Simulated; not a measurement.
Ag3SI (started from an entry of an open crystallographic database) was relaxed with 4 functionals, cell and atoms free, the symmetry of the start kept (meshes: PBE 6×6×6, r2SCAN 6×6×6, PBEsol 6×6×6, LDA 6×6×6). (Simulation; spin polarisation is off.)

The PBEsol result:
```xyz
5
Lattice="4.8687 0.0000 0.0000 0.0000 4.8687 0.0000 0.0000 0.0000 4.8687" Properties=species:S:1:pos:R:3 pbc="T T T"
Ag    2.4344    2.4344    0.0000
Ag    0.0000    2.4344    2.4344
Ag    2.4344    0.0000    2.4344
S     2.4344    2.4344    2.4344
I     0.0000    0.0000    0.0000
```

Space group Pm-3m (No. 221), cubic; a = 4.869 Å in the conventional setting, 23.08 Å³ an atom. Ag has 2 S at 2.43 Å and 4 I at 3.44 Å; S has 6 Ag at 2.43 Å; I has 12 Ag at 3.44 Å.

(1) Order the functionals by the relaxed volume, smallest first.
A. r2SCAN
B. PBE
C. PBEsol
D. LDA

(2) What lattice does PBE give?

(3) How does the cell change with LDA?

(4) Held at the r2SCAN cell, what mean stress do LDA and PBE find, and does its sign point to their own minimum?

## Answers

(1) D (22.16 Å³/atom), C (23.08 Å³/atom), A (24.41 Å³/atom), B (24.90 Å³/atom).

(2) a = 4.993 Å; the volume differs by +7.9 % from PBEsol's. Ag has 2 S at 2.50 Å and 4 I at 3.53 Å; S has 6 Ag at 2.50 Å; I has 12 Ag at 3.53 Å.

(3) a = 4.803 Å; the volume differs by -4.0 % from PBEsol's. Ag is surrounded by 2 S at 2.40 Å and 4 I at 3.40 Å; S is surrounded by 6 Ag at 2.40 Å; I is surrounded by 12 Ag at 3.40 Å.

(4) Yes. LDA -5.14 GPa, and its relaxed volume is -9.2 % from r2SCAN's; PBE +0.94 GPa, and its relaxed volume is +2.0 % from r2SCAN's. Compression counts positive, so a positive stress asks for a larger cell.

Wall-clock times with 5 atoms in the input: LDA single point, 3.2 s; PBE band structure, 6.6 s; LDA relaxation, 9.9 s; PBEsol relaxation, 10 s; PBE relaxation, 13 s; r2SCAN relaxation, 22 s. They ran on 2 threads of AMD EPYC 7R13 (Zen 3). Launch command: `dft run input.yaml --threads 2 --pin off --max-ram 29491MiB --backend cpu --events-out ev --progress --plain --runs-dir out`. The times give a sense of scale, and aren't a controlled comparison. The hosts were shared with other jobs. The program was a development build.
